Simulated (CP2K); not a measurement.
# MnSe: single point with PBEsol

The system is MnSe.

```
Se Mn
1.0
     3.86687    0.00000    0.00000
     1.93344    3.34881    0.00000
     1.93344    1.11627    3.15729
Se Mn
1 1
Cartesian
  3.8669 2.2325 1.5786
  0.0000 0.0000 0.0000
```

The cell is a database's computed one.

* Program: CP2K 2026.2
* Task: single point
* Functional: PBEsol
* Potentials or basis: POTENTIAL_UZH Se GTH-PBE-q6; GTH_POTENTIALS Mn GTH-PBE-q15; DZVP-MOLOPT-PBE-GTH, DZVP-MOLOPT-SR-GTH basis
* Density cutoff: 6803 eV
* k mesh: 7 × 7 × 7
* Occupations: fermi-dirac, width 0.05 eV
* Spin: collinear spin, ferromagnetic start
* Starting moments: [0.0, 4.0] μB
* Fixed moment: 5.32 μB

```
Pressure          : -2.1 GPa
Net moment        : 5.00 μB per cell
Absolute moment   : 5.00 μB per cell
Site moments      : Se +0.09; Mn +4.91 μB
Mulliken charges  : Se -0.61; Mn +0.61 e
Hirshfeld charges : Se -0.13; Mn +0.13 e
```

It took 37 s on 1 thread of Arm Neoverse V2, with other jobs on the host, peak memory 0.31 GiB.

Caveat: the moment is held away from its start; Mulliken charges move with the basis; the potentials were made for another functional, which shifts forces and pressure; the basis of atomic orbitals isn't converged, which shifts pressures, moduli and gaps; a cell with one magnetic atom can't hold antiferromagnetic order, which such compounds often take.
